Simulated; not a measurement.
Input and command of a calculation (plane waves; scalar-relativistic PAW potentials unless the input names others):

```yaml
crystal:
  lattice:
    - [-6.2831694406, 6.2831694406, 6.2831694406]
    - [6.2831694406, -6.2831694406, 6.2831694406]
    - [6.2831694406, 6.2831694406, -6.2831694406]
  atoms:
    - { symbol: Cs, position: [0.4891692475, 0.5, 0.0108307525] }
    - { symbol: Cs, position: [0.0108307525, 0.0216615049, 0.0108307525] }
    - { symbol: Cs, position: [0.0108307525, 0.5, 0.4891692475] }
    - { symbol: Cs, position: [0.4891692475, -0.0216615049, 0.4891692475] }
    - { symbol: Sn, position: [0.5015318729, 0.5, 0.5015318729] }
    - { symbol: Sn, position: [0.0, 0.0, 0.5] }
    - { symbol: Sn, position: [-0.0015318729, 0.5, -0.0015318729] }
    - { symbol: Sn, position: [0.5, 0.0, 0.0] }
    - { symbol: I, position: [-0.0116543755, 0.7490417703, 0.2373873948] }
    - { symbol: I, position: [-0.0116543755, 0.2509582297, 0.7393038542] }
    - { symbol: I, position: [0.5116543755, 0.7490417703, 0.7606961458] }
    - { symbol: I, position: [0.5116543755, 0.2509582297, 0.2626126052] }
    - { symbol: I, position: [0.25, 0.0, 0.75] }
    - { symbol: I, position: [0.25, 0.5, 0.25] }
    - { symbol: I, position: [0.75, 0.0, 0.25] }
    - { symbol: I, position: [0.2626126052, 0.2509582297, 0.5116543755] }
    - { symbol: I, position: [0.7606961458, 0.7490417703, 0.5116543755] }
    - { symbol: I, position: [0.7393038542, 0.2509582297, -0.0116543755] }
    - { symbol: I, position: [0.2373873948, 0.7490417703, -0.0116543755] }
basis:
  ecutwfc: 420
kpoints:
  mp_grid: { grid: [4, 4, 4] }
hamiltonian:
  xc: pbe
scf:
  max_iter: 50
output:
  forces: true
  eigenvalues: true
  stress: true
```

```bash
dft run input.yaml --threads 4 --pin off --max-ram 9216MiB --backend cpu --events-out ev --progress --plain --runs-dir out
```

Q: What will the program do with this input?

A: The program refuses it, because of no occupation method (scf.occupations: {"method": "gaussian", "width": 0.05} → not typed). With the sound run's settings it is accepted.

Abridged log:
```
Error: YAML parse error: `scf.occupations.method` is required: fixed only where the cell keeps a band gap throughout the run, explicit beside scf.occupations.values (under evaluate: without them), else a smearing such as fermi_dirac (scf.occupations.width is optional; its entry in the input reference gives the default)
```